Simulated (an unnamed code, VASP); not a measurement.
# Mg2Ge in VASP and in the unnamed code

INCAR

```
PREC     = Accurate       # precision mode
ENCUT    = 520            # plane-wave cutoff, eV
EDIFF    = 1E-7           # SCF threshold, eV
ISMEAR   = -1             # smearing method
SIGMA    = 0.05           # smearing width, eV
LREAL    = False          # projectors in reciprocal space
LASPH    = True           # aspherical terms in the spheres
NELM     = 80             # most SCF steps
ALGO     = Normal         # electronic algorithm
ISIF     = 2              # what is computed and relaxed
LWAVE    = False          # write WAVECAR
LCHARG   = False          # write CHGCAR
GGA      = PE             # functional
NBANDS   = 27             # bands
```

KPOINTS

```
regular mesh
0
Gamma
  6 6 6
```

POSCAR

```
Mg2Ge
1.0
    0.0000000000      4.0537018633      4.0537018633
    4.0537018633      0.0000000000      4.0537018633
    4.0537018633      4.0537018633      0.0000000000
Ge Mg
2 4
Direct
    0.7500000000      0.7500000000      0.7500000000
    0.5000000000      0.5000000000      0.5000000000
    0.1250000000      0.1250000000      0.6250000000
    0.1250000000      0.6250000000      0.1250000000
    0.6250000000      0.1250000000      0.1250000000
    0.1250000000      0.1250000000      0.1250000000
```

input.yaml

```yaml
crystal:
  lattice:
    - [0.0, 4.0537018633, 4.0537018633]
    - [4.0537018633, 0.0, 4.0537018633]
    - [4.0537018633, 4.0537018633, 0.0]
  atoms:
    - { symbol: Ge, position: [0.75, 0.75, 0.75] }
    - { symbol: Ge, position: [0.5, 0.5, 0.5] }
    - { symbol: Mg, position: [0.125, 0.125, 0.625] }
    - { symbol: Mg, position: [0.125, 0.625, 0.125] }
    - { symbol: Mg, position: [0.625, 0.125, 0.125] }
    - { symbol: Mg, position: [0.125, 0.125, 0.125] }
hamiltonian:
  xc: pbe
  pseudopotentials: { kind: paw }
kpoints:
  mp_grid: { grid: [6, 6, 6] }
scf:
  occupations: { method: fermi_dirac, width: 0.05 }
output:
  forces: true
  stress: true
  eigenvalues: true
```

Change from the starting cell: volume scaled by 1.02.

Alike in both runs: task single point; functional PBE; k mesh 6 × 6 × 6; occupations fermi-dirac, width 0.05 eV; no spin polarisation.

|  | VASP | unnamed code |
| --- | --- | --- |
| version | VASP 6.6.1 | unnamed code |
| potentials or method | VASP PAW PBE potentials, release 64 (Ge_d, Mg) | unnamed-code PAW |
| plane-wave cutoff (eV) | 520 | 420 |
| valence electrons in the cell | 36 | 68 |

|  | VASP | unnamed code | unnamed code less VASP |
| --- | --- | --- | --- |
| gap on the k mesh at the Fermi level (eV) | none | none | - |
| pressure (GPa) | -0.8 | -0.8 | +0.06 |

A gap of «none» marks a metal or a gap that the smearing closes. The two sets of potentials don't hold the same shells in valence.

Run times:

|  | VASP | unnamed code |
| --- | --- | --- |
| wall time | not given | 4.2 s |
| run on | 1 core | 2 threads |
| processor | Intel Xeon Platinum 8259CL (Skylake/Cascade Lake) | Intel Xeon at 2.5 GHz (Skylake/Cascade Lake) |
| launch command | `mpirun -np 1 vasp_std > vasp.out` | `dft run input.yaml --threads 2 --pin off --max-ram 5120MiB --backend cpu --events-out ev --progress --plain --runs-dir out` |

Each run was timed once on a host shared with other jobs, which can slow it. A run may also have computed things that aren't shown. The unnamed code was a development build. These times show the scale of the cost.
